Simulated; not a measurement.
MnPd (P4/mmm); spin–orbit coupling, moments along [001].

```
Mn Pd
1.0
     2.87700    0.00000    0.00000
     0.00000    2.87700    0.00000
     0.00000    0.00000    3.58500
Mn Pd
1 1
Direct
  0.00000 0.00000 0.00000
  0.50000 0.50000 0.50000
```

The source of the geometry is a structure as deposited in COD; atoms and cell stay fixed.

Functional, mesh and filling: PBE, 8×8×6 k mesh, Fermi–Dirac smearing of 0.05 eV. PAW means the program on its default frozen-core files. Site moments are integrated in spheres about the atoms. Start moments (μB): Mn1 3.9, Pd2 0.4.

Iteration by iteration:

```json
{"iteration": "1", "Harris–Foulkes energy less the last (meV)": "-6492.665", "density residual (eV)": "1.2e+02", "∫|m| (μB)": "2.0963"}
{"iteration": "2", "Harris–Foulkes energy less the last (meV)": "-2386.892", "density residual (eV)": "2.2e+01", "∫|m| (μB)": "3.1827"}
{"iteration": "3", "Harris–Foulkes energy less the last (meV)": "177.585", "density residual (eV)": "1.3e+00", "∫|m| (μB)": "4.1365"}
{"iteration": "4", "Harris–Foulkes energy less the last (meV)": "175.319", "density residual (eV)": "2.8e-01", "∫|m| (μB)": "4.2388"}
{"iteration": "5", "Harris–Foulkes energy less the last (meV)": "185.724", "density residual (eV)": "1.0e-02", "∫|m| (μB)": "4.3406"}
{"iteration": "6", "Harris–Foulkes energy less the last (meV)": "115.679", "density residual (eV)": "2.6e-03", "∫|m| (μB)": "4.3687"}
{"iteration": "7", "Harris–Foulkes energy less the last (meV)": "59.368", "density residual (eV)": "2.7e-04", "∫|m| (μB)": "4.3812"}
{"iteration": "8", "Harris–Foulkes energy less the last (meV)": "-7.984", "density residual (eV)": "4.7e-02", "∫|m| (μB)": "4.4168"}
{"iteration": "9", "Harris–Foulkes energy less the last (meV)": "-1.055", "density residual (eV)": "1.1e-02", "∫|m| (μB)": "4.4184"}
{"iteration": "10", "Harris–Foulkes energy less the last (meV)": "0.346", "density residual (eV)": "9.4e-05", "∫|m| (μB)": "4.4200"}
{"iteration": "11", "Harris–Foulkes energy less the last (meV)": "0.016", "density residual (eV)": "1.4e-06", "∫|m| (μB)": "4.4208"}
{"iteration": "12", "Harris–Foulkes energy less the last (meV)": "0.000", "density residual (eV)": "2.1e-08", "∫|m| (μB)": "4.4212"}
{"iteration": "13", "Harris–Foulkes energy less the last (meV)": "0.000", "density residual (eV)": "2.4e-09", "∫|m| (μB)": "4.4213"}
{"iteration": "14", "Harris–Foulkes energy less the last (meV)": "0.000", "density residual (eV)": "6.8e-10", "∫|m| (μB)": "4.4214"}
{"iteration": "15", "Harris–Foulkes energy less the last (meV)": "0.000", "density residual (eV)": "7.3e-11", "∫|m| (μB)": "4.4214"}
```

Site moments (μB): Mn1 (0.00, 0.00, 3.87); Pd2 (0.00, 0.00, 0.35). Cell moment 4.33 μB.

The runs typed with the search for lower states off end where their start leads. None of this fixes the real material's magnetic order: only patterns that fit the cell were computed, at zero temperature, with a functional that can overstate moments.

Run time: the run behind this (2 atoms in its input) took 9.5 s on 3 threads of Arm Neoverse V2, with a peak memory of 0.51 GiB. The command was `dft run input.yaml --threads 3 --pin off --max-ram 6144MiB --backend cpu --events-out ev --progress --plain --runs-dir out`. The host was shared, and the program was a development build.
